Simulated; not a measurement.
The system is NbAl3.

```
Nb Al
1.0
    -1.91698    1.91698    4.29245
     1.91698   -1.91698    4.29245
     1.91698    1.91698   -4.29245
Nb Al
1 3
Direct
  0.00000 0.00000 0.00000
  0.25000 0.75000 0.50000
  0.75000 0.25000 0.50000
  0.50000 0.50000 0.00000
```

The cell comes from a database or a generator and needn't be the stable form of this composition.

Base run:

| Property | Result |
| --- | --- |
| Program | unnamed code |
| Functional | r2SCAN |
| Potentials or basis | all-electron LAPW, scalar-relativistic |
| Cutoff | 190 eV |
| Density cutoff | 759 eV |
| Basis error allowed | 0.002 eV/atom |
| k mesh | 10 × 10 × 10 |
| Occupations | fermi-dirac, width 0.05 eV |
| Spin | no spin polarisation |

Its results: pressure -0.1 GPa.

Question: After a change of settings the same cell gave: pressure -4.0 GPa. Which change was it?
A. functional from r2SCAN to PBEsol; potentials or basis from all-electron LAPW, scalar-relativistic to all-electron PAW datasets made for the crystal
B. functional from r2SCAN to PBEsol; potentials or basis from all-electron LAPW, scalar-relativistic to all-electron LAPW, non-relativistic
C. functional from r2SCAN to LDA
D. functional from r2SCAN to PBEsol

Answer: C.

Not every run made on this cell is shown here.

Wall times with 4 atoms in the input: LDA band structure, 26 s; PBEsol band structure (4 runs), 15 to 28 s each; r2SCAN band structure, 29 s. They ran on 2 threads of Arm Neoverse V1. Each time covers all that its run computed. The hosts were shared with other jobs. The program was a development build.
